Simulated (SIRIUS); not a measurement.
# MoAs2 (C2/m) in SIRIUS: reference runs

How does MoAs2 come out in PBEsol? The cell is run as given.

Everything below comes from runs of SIRIUS 7.12.0. Logs are shortened: lines on timing, memory, paths and dates and some standing lists are left out, and cuts for length are marked. The log counts tension as positive stress, the text compression.

**1. Starting point**

The structure is monoclinic, space group C2/m (No. 12). The conventional cell has a = 9.070 Å, b = 3.325 Å, c = 7.749 Å, α = 90.00°, β = 119.36°, γ = 90.00°. Around Mo (site symmetry m) lie 8 As at 2.58 to 2.74 Å. Around As (site symmetry m) lie 5 Mo at 2.61 to 2.74 Å and 3 As at 2.93 to 2.95 Å. Around As (site symmetry m) lie 3 As at 2.44 to 2.74 Å and 3 Mo at 2.58 to 2.59 Å.

The cell is a database's computed one.

**2. Single point, PBEsol**

File sirius.json:

```json
{
  "control": {
    "processing_unit": "cpu",
    "std_evp_solver_name": "lapack",
    "gen_evp_solver_name": "lapack",
    "verbosity": 2,
    "print_forces": true,
    "ortho_rf": true,
    "use_second_variation": true,
    "rmt_max": 3.0,
    "num_bands_to_print": 24,
    "save_wf": true
  },
  "parameters": {
    "electronic_structure_method": "full_potential_lapwlo",
    "xc_functionals": ["XC_GGA_X_PBE_SOL", "XC_GGA_C_PBE_SOL"],
    "core_relativity": "dirac",
    "valence_relativity": "iora",
    "num_fv_states": 75,
    "smearing": "fermi_dirac",
    "smearing_width": 0.0018374661,
    "pw_cutoff": 20,
    "gk_cutoff": 3.78,
    "lmax_apw": 10,
    "lmax_rho": 8,
    "lmax_pot": 8,
    "num_mag_dims": 0,
    "auto_rmt": 0,
    "ngridk": [9, 9, 4],
    "shiftk": [0, 0, 0],
    "num_dft_iter": 80,
    "energy_tol": 1e-07,
    "density_tol": 1e-05,
    "use_symmetry": true
  },
  "settings": {"tol_ne": 1e-10},
  "iterative_solver": {"type": "exact"},
  "mixer": {"type": "anderson", "beta": 0.5, "max_history": 8},
  "unit_cell": {
    "lattice_vectors": [[8.5698609856, -3.1412848521, 0.0], [8.5698609856, 3.1412848521, 0.0], [-7.1795719013, 0.0, 12.7619642257]],
    "atom_types": ["As", "Mo"],
    "atom_files": {"As": "As.json", "Mo": "Mo.json"},
    "atoms": {
      "As": [
        [0.09710463, 0.09710463, 0.39483899],
        [0.90289537, 0.90289537, 0.60516101],
        [0.3543174, 0.3543174, 0.9683264],
        [0.6456826, 0.6456826, 0.0316736]
      ],
      "Mo": [[0.65403051, 0.65403051, 0.70232676], [0.34596949, 0.34596949, 0.29767324]]
    }
  }
}
```

File As.json:

```json
{
  "name": "arsenic",
  "symbol": "As",
  "number": 33,
  "mass": 74.9216,
  "rmin": 1e-06,
  "rmt": 2.22,
  "nrmt": 800,
  "rinf": 15.07,
  "core": "1s2s2p",
  "valence": [
    {"basis": [{"enu": 0.18, "dme": 0, "n": 0, "auto": 0}, {"enu": 0.18, "dme": 1, "n": 0, "auto": 0}]},
    {"l": 0, "n": 1, "basis": [{"enu": 0.1586, "dme": 0, "n": 0, "auto": 0}]},
    {"l": 1, "n": 2, "basis": [{"enu": 0.28, "dme": 0, "n": 0, "auto": 0}]},
    {"l": 2, "n": 3, "basis": [{"enu": 0.28, "dme": 0, "n": 0, "auto": 0}]},
    {"l": 3, "n": 4, "basis": [{"enu": 0.28, "dme": 0, "n": 0, "auto": 0}]}
  ],
  "lo": [
    {
      "l": 0,
      "basis": [{"enu": 0.1586, "dme": 0, "n": 0, "auto": 0}, {"enu": 0.1586, "dme": 1, "n": 0, "auto": 0}]
    },
    {
      "l": 0,
      "basis": [{"enu": 0.1586, "dme": 1, "n": 0, "auto": 0}, {"enu": 0.1586, "dme": 2, "n": 0, "auto": 0}]
    },
    {
      "l": 0,
      "basis": [{"enu": -6.4708, "dme": 0, "n": 3, "auto": 1}, {"enu": -6.4708, "dme": 1, "n": 3, "auto": 1}]
    },
    {
      "l": 0,
      "basis": [{"enu": 0.1586, "dme": 0, "n": 0, "auto": 0}, {"enu": 2.5935, "dme": 0, "n": 0, "auto": 0}]
    },
    {"l": 1, "basis": [{"enu": 0.28, "dme": 0, "n": 0, "auto": 0}, {"enu": 0.28, "dme": 1, "n": 0, "auto": 0}]},
    {
      "l": 1,
      "basis": [{"enu": -4.4209, "dme": 0, "n": 3, "auto": 1}, {"enu": -4.4209, "dme": 1, "n": 3, "auto": 1}]
    },
    {
      "l": 1,
      "basis": [{"enu": -4.4209, "dme": 1, "n": 3, "auto": 1}, {"enu": 0.28, "dme": 0, "n": 0, "auto": 0}]
    },
    {"l": 1, "basis": [{"enu": 0.28, "dme": 0, "n": 0, "auto": 0}, {"enu": 4.0135, "dme": 0, "n": 0, "auto": 0}]},
    {"l": 2, "basis": [{"enu": 0.28, "dme": 0, "n": 0, "auto": 0}, {"enu": 0.28, "dme": 1, "n": 0, "auto": 0}]},
    {
      "l": 2,
      "basis": [{"enu": -1.0285, "dme": 0, "n": 3, "auto": 1}, {"enu": -1.0285, "dme": 1, "n": 3, "auto": 1}]
    },
    {
      "l": 2,
      "basis": [{"enu": -1.0285, "dme": 1, "n": 3, "auto": 1}, {"enu": 0.28, "dme": 0, "n": 0, "auto": 0}]
    },
    {"l": 2, "basis": [{"enu": 0.28, "dme": 0, "n": 0, "auto": 0}, {"enu": 4.5004, "dme": 0, "n": 0, "auto": 0}]},
    {"l": 3, "basis": [{"enu": 0.28, "dme": 0, "n": 0, "auto": 0}, {"enu": 0.28, "dme": 1, "n": 0, "auto": 0}]},
    {"l": 3, "basis": [{"enu": 0.28, "dme": 0, "n": 0, "auto": 0}, {"enu": 3.8106, "dme": 0, "n": 0, "auto": 0}]}
  ],
  "free_atom": [... radial grid and density of the free atom, the start of the SCF ...]
}
```

File Mo.json:

```json
{
  "name": "molybdenum",
  "symbol": "Mo",
  "number": 42,
  "mass": 95.96,
  "rmin": 1e-06,
  "rmt": 2.36,
  "nrmt": 800,
  "rinf": 17.03,
  "core": "1s2s2p3s3p3d",
  "valence": [
    {"basis": [{"enu": 0.18, "dme": 0, "n": 0, "auto": 0}, {"enu": 0.18, "dme": 1, "n": 0, "auto": 0}]},
    {"l": 0, "n": 1, "basis": [{"enu": 0.28, "dme": 0, "n": 0, "auto": 0}]},
    {"l": 1, "n": 2, "basis": [{"enu": 0.28, "dme": 0, "n": 0, "auto": 0}]},
    {"l": 2, "n": 3, "basis": [{"enu": 0.28, "dme": 0, "n": 0, "auto": 0}]},
    {"l": 3, "n": 4, "basis": [{"enu": 0.28, "dme": 0, "n": 0, "auto": 0}]}
  ],
  "lo": [
    {"l": 0, "basis": [{"enu": 0.28, "dme": 0, "n": 0, "auto": 0}, {"enu": 0.28, "dme": 1, "n": 0, "auto": 0}]},
    {
      "l": 0,
      "basis": [{"enu": -1.9359, "dme": 0, "n": 4, "auto": 1}, {"enu": -1.9359, "dme": 1, "n": 4, "auto": 1}]
    },
    {
      "l": 0,
      "basis": [{"enu": -1.9359, "dme": 1, "n": 4, "auto": 1}, {"enu": 0.28, "dme": 0, "n": 0, "auto": 0}]
    },
    {"l": 0, "basis": [{"enu": 0.28, "dme": 0, "n": 0, "auto": 0}, {"enu": 3.1527, "dme": 0, "n": 0, "auto": 0}]},
    {"l": 1, "basis": [{"enu": 0.28, "dme": 0, "n": 0, "auto": 0}, {"enu": 0.28, "dme": 1, "n": 0, "auto": 0}]},
    {
      "l": 1,
      "basis": [{"enu": -0.9913, "dme": 0, "n": 4, "auto": 1}, {"enu": -0.9913, "dme": 1, "n": 4, "auto": 1}]
    },
    {
      "l": 1,
      "basis": [{"enu": -0.9913, "dme": 1, "n": 4, "auto": 1}, {"enu": 0.28, "dme": 0, "n": 0, "auto": 0}]
    },
    {"l": 1, "basis": [{"enu": 0.28, "dme": 0, "n": 0, "auto": 0}, {"enu": 3.5836, "dme": 0, "n": 0, "auto": 0}]},
    {"l": 2, "basis": [{"enu": 0.28, "dme": 0, "n": 0, "auto": 0}, {"enu": 0.28, "dme": 1, "n": 0, "auto": 0}]},
    {"l": 2, "basis": [{"enu": 0.28, "dme": 1, "n": 0, "auto": 0}, {"enu": 0.28, "dme": 2, "n": 0, "auto": 0}]},
    {"l": 2, "basis": [{"enu": 0.28, "dme": 0, "n": 0, "auto": 0}, {"enu": 3.0809, "dme": 0, "n": 0, "auto": 0}]},
    {"l": 3, "basis": [{"enu": 0.28, "dme": 0, "n": 0, "auto": 0}, {"enu": 0.28, "dme": 1, "n": 0, "auto": 0}]},
    {"l": 3, "basis": [{"enu": 0.28, "dme": 0, "n": 0, "auto": 0}, {"enu": 3.4041, "dme": 0, "n": 0, "auto": 0}]}
  ],
  "free_atom": [... radial grid and density of the free atom, the start of the SCF ...]
}
```

File sirius_start.json:

```json
{
  "control": {
    "processing_unit": "cpu",
    "std_evp_solver_name": "lapack",
    "gen_evp_solver_name": "lapack",
    "verbosity": 1,
    "print_forces": false,
    "ortho_rf": true,
    "use_second_variation": true,
    "rmt_max": 3.0,
    "num_bands_to_print": 24,
    "save_wf": false
  },
  "parameters": {
    "electronic_structure_method": "full_potential_lapwlo",
    "xc_functionals": ["XC_LDA_X", "XC_LDA_C_PW"],
    "core_relativity": "dirac",
    "valence_relativity": "iora",
    "num_fv_states": 75,
    "smearing": "fermi_dirac",
    "smearing_width": 0.0055123983,
    "pw_cutoff": 20,
    "gk_cutoff": 3.03,
    "lmax_apw": 10,
    "lmax_rho": 8,
    "lmax_pot": 8,
    "num_mag_dims": 0,
    "auto_rmt": 0,
    "ngridk": [4, 4, 2],
    "shiftk": [0, 0, 0],
    "num_dft_iter": 30,
    "energy_tol": 0.01,
    "density_tol": 0.05,
    "use_symmetry": true
  },
  "settings": {"tol_ne": 1e-10},
  "iterative_solver": {"type": "exact"},
  "mixer": {"type": "anderson", "beta": 0.5, "max_history": 8},
  "unit_cell": {
    "lattice_vectors": [[8.5698609856, -3.1412848521, 0.0], [8.5698609856, 3.1412848521, 0.0], [-7.1795719013, 0.0, 12.7619642257]],
    "atom_types": ["As", "Mo"],
    "atom_files": {"As": "As.json", "Mo": "Mo.json"},
    "atoms": {
      "As": [
        [0.09710463, 0.09710463, 0.39483899],
        [0.90289537, 0.90289537, 0.60516101],
        [0.3543174, 0.3543174, 0.9683264],
        [0.6456826, 0.6456826, 0.0316736]
      ],
      "Mo": [[0.65403051, 0.65403051, 0.70232676], [0.34596949, 0.34596949, 0.29767324]]
    }
  }
}
```

Potentials or basis: all-electron FP-LAPW, apw+lo standard.

The run is started by

```console
$ OMP_NUM_THREADS=1 sirius.scf --input=sirius_start.json --output=start.json
$ OMP_NUM_THREADS=1 sirius.scf --input=sirius.json --output=output.json --task=1
```

The program printed:

```text
[info] SIRIUS version : 7.12.0
[info] number of MPI ranks           : 1
[info] MPI grid                      : 1 1
[info] maximum number of OMP threads : 1
[fft] FFT context for density and potential
[fft] =====================================
[fft]   plane wave cutoff                     : 20
[fft]   grid size                             : 64 64 96   total : 393216
[fft]   grid limits                           : -31 32   -31 32   -47 48
[fft]   number of G-vectors within the cutoff : 92763
[fft]   number of G-shells                    : 24068
[fft] FFT context for coarse grid
[fft] =====================================
[fft]   plane wave cutoff                     : 7.56
[fft]   grid size                             : 24 24 40   total : 23040
[fft]   grid limits                           : -11 12   -11 12   -19 20
[fft]   number of G-vectors within the cutoff : 5009
[fft]   number of G-shells                    : 1380
[unit cell] lattice vectors
[unit cell]   a1 :       8.5698609856     -3.1412848521      0.0000000000
[unit cell]   a2 :       8.5698609856      3.1412848521      0.0000000000
[unit cell]   a3 :      -7.1795719013      0.0000000000     12.7619642257
[unit cell] reciprocal lattice vectors
[unit cell]   b1 :       0.3665861860     -1.0000979859      0.2062325073
[unit cell]   b2 :       0.3665861860      1.0000979859      0.2062325073
[unit cell]   b3 :      -0.0000000000      0.0000000000      0.4923368532
[unit cell] unit cell volume :       687.11371259 [a.u.^3]
[unit cell] 1/sqrt(omega)    :         0.03814922
[unit cell] MT volume        :       293.43608033 (42.71%)
[unit cell] IT volume        :       393.67763225 (57.29%)
[unit cell] number of atom types : 2
[unit cell] type id : 0 symbol : As mt_radius :   2.220000 num_atoms : 4
[unit cell] type id : 1 symbol : Mo mt_radius :   2.360000 num_atoms : 2
[unit cell] total number of atoms : 6
[unit cell] number of symmetry classes : 3
[unit cell] atom id  type id  class id             position                      vector_field
[unit cell] ------------------------------------------------------------------------------------------
[unit cell]      0        0        0      0.09710   0.09710   0.39484      0.00000   0.00000   0.00000
[unit cell]      1        0        0      0.90290   0.90290   0.60516      0.00000   0.00000   0.00000
[... 548 lines left out ...]
[find] Total energy                   :  -17132.93713975 (Ha),  -34265.87427950 (Ry)
[find] Free energy (E-TS)             :  -17132.93777194 (Ha),  -34265.87554389 (Ry)
[find] band gap (eV)                  :       0.00000000
[find] Efermi                         :       0.37592044
[find] iteration : 9, RMS (target) : 4.2689e-06 (1.0000e-05) , energy difference (target) : 6.0722e-08 (1.0000e-07)
[find] converged after 10 SCF iterations!
[find] Charges and magnetic moments
[find] --------------------------------------------------------------------------------
[find] atom      charge    core leakage
[find] --------------------------------------------------------------------------------
[find]    0   31.003711    0.000000e+00
[find]    1   31.003711    0.000000e+00
[find]    2   31.050626    0.000000e+00
[find]    3   31.050626    0.000000e+00
[find]    4   39.821943    2.114312e-06
[find]    5   39.821943    2.114312e-06
[find] total core leakage    : 4.22862460e-06
[find] interstitial charge   : 12.247430
[find] total charge          : 215.999990
[find] Energy
[find] --------------------------------------------------------------------------------
[find] valence_eval_sum               :    -207.12392462
[find] core_eval_sum                  :   -9803.21118308
[find] kinetic energy                 :   17626.91311939
[find] enuc                           :  -20744.45611023
[find] <rho|V^{XC}>                   :    -751.65605255
[find] <rho|E^{XC}>                   :    -572.59812825
[find] <mag|B^{XC}>                   :       0.00000000
[find] <rho|V^{H}>                    :  -26885.59217454
[find] smearing (-TS)                 :      -0.00063219
[find] SCF correction                 :       0.00006662
[find] Total energy                   :  -17132.93713975 (Ha),  -34265.87427950 (Ry)
[find] Free energy (E-TS)             :  -17132.93777194 (Ha),  -34265.87554389 (Ry)
[find] band gap (eV)                  :       0.00000000
[find] Efermi                         :       0.37592044
[ground_state]
[ground_state] ==== total Forces in Ha/bohr =====
[ground_state] atom:    0, force:       0.0013971      0.0000000     -0.0006685
[ground_state] atom:    1, force:      -0.0013971      0.0000000      0.0006685
[ground_state] atom:    2, force:      -0.0018795      0.0000000     -0.0001025
[ground_state] atom:    3, force:       0.0018795     -0.0000000      0.0001025
[ground_state] atom:    4, force:       0.0002232      0.0000000     -0.0021757
[ground_state] atom:    5, force:      -0.0002232      0.0000000      0.0021757
[ground_state] ==== contribution from density =====
[ground_state] atom:    0, force:       0.0157764      0.0000000      0.1477950
[ground_state] atom:    1, force:      -0.0157764      0.0000000     -0.1477950
[ground_state] atom:    2, force:       0.0434965     -0.0000000      0.0627428
[ground_state] atom:    3, force:      -0.0434965      0.0000000     -0.0627428
[ground_state] atom:    4, force:      -0.0871797      0.0000000      0.0856523
[ground_state] atom:    5, force:       0.0871797      0.0000000     -0.0856523
[ground_state] ==== contribution from Hartree potential =====
[ground_state] atom:    0, force:       0.0452782      0.0000000     -0.1809035
[ground_state] atom:    1, force:      -0.0452782      0.0000000      0.1809035
[ground_state] atom:    2, force:      -0.0115130     -0.0000000     -0.0462992
[ground_state] atom:    3, force:       0.0115130      0.0000000      0.0462992
[ground_state] atom:    4, force:       0.1117040      0.0000000     -0.1204067
[ground_state] atom:    5, force:      -0.1117040      0.0000000      0.1204067
[ground_state] ==== contribution from IBS =====
[ground_state] atom:    0, force:      -0.0596575      0.0000000      0.0324400
[ground_state] atom:    1, force:       0.0596575      0.0000000     -0.0324400
[ground_state] atom:    2, force:      -0.0338630      0.0000000     -0.0165461
[ground_state] atom:    3, force:       0.0338630     -0.0000000      0.0165461
[ground_state] atom:    4, force:      -0.0243011      0.0000000      0.0325787
[ground_state] atom:    5, force:       0.0243011      0.0000000     -0.0325787
```

It took 32 min on 1 thread of Arm Neoverse V1, shared host; peak memory 1.9 GiB.

What came out:

- Free energy: -466210.9872 eV
- Largest force: 0.112 eV/Å
- Band gap on the k mesh: none (metal or under the smearing width)
- All electrons inside the program's atomic spheres: Mo 39.82; As 31.00, 31.05 (radii As 2.22, Mo 2.36 bohr)

Forces in eV/Å, atoms in the order of the input:
```
Mo   0.011  0.000 -0.112
Mo  -0.011  0.000  0.112
As   0.072  0.000 -0.034
As  -0.072  0.000  0.034
As  -0.097  0.000 -0.005
As   0.097  0.000  0.005
```
